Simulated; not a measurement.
**GeP under strains and displacements**

Method: DFT PBE, scalar-relativistic, plane waves, PAW.

Plane waves to 420 eV, a k mesh through Γ of 16×16×16 on the computed 2-atom cell and Gaussian smearing (0.10 eV); no spin polarisation.

Reference cell:

```yaml
crystal:
  lattice:
    - [-1.77200, 1.77200, 2.79050]
    - [1.77200, -1.77200, 2.79050]
    - [1.77200, 1.77200, -2.79050]
  atoms:
    - { symbol: Ge, position: [0.00000, 0.00000, 0.00000] }
    - { symbol: P, position: [0.42700, 0.42700, 0.00000] }
```

Each variant moves atoms of this cell by the vectors given, if any (Å), and then applies a symmetric strain (tensor components, Cartesian axes). The reference cell isn't relaxed at this level. Energies are per atom at zero smearing, counted from the lowest variant. Pressure is positive in compression.

1. strain (xx yy zz yz xz xy, %) -1.64 -1.64 -7.64 0.00 0.00 0.00; moves: Ge1 (0.000, 0.000, -0.060); P2 (0.000, 0.000, 0.060)
2. strain (xx yy zz yz xz xy, %) 1.97 1.97 4.97 0.00 0.00 0.00; moves: Ge1 (0.000, 0.000, 0.060); P2 (0.000, 0.000, -0.060)
3. strain (xx yy zz yz xz xy, %) -1.68 -1.68 7.32 0.00 0.00 0.00; moves: Ge1 (0.000, 0.000, -0.150); P2 (0.000, 0.000, 0.150)

```tsv
result	ΔE (meV/atom)	P (GPa)	largest force (eV/Å)
A	113.3	15.13	0.33
B	172.2	2.15	0.63
C	0.0	-2.35	0.49
```

**Question.** Which variant gave which result?

**Answer.** A is 1, B is 3, C is 2. The pressure falls as the cell grows: from the smallest volume to the largest the variants are 1, 3, 2.

Run times: 3 timed runs behind this (PBE single point; inputs of 2 atoms) took 8 to 8.4 s of wall time each, on one thread (processor not recorded). Launch command: `dft run input.yaml --threads 1 --pin off --max-ram 1331MiB --backend cpu --events-out ev --progress --plain --runs-dir out`. The program was a development build.
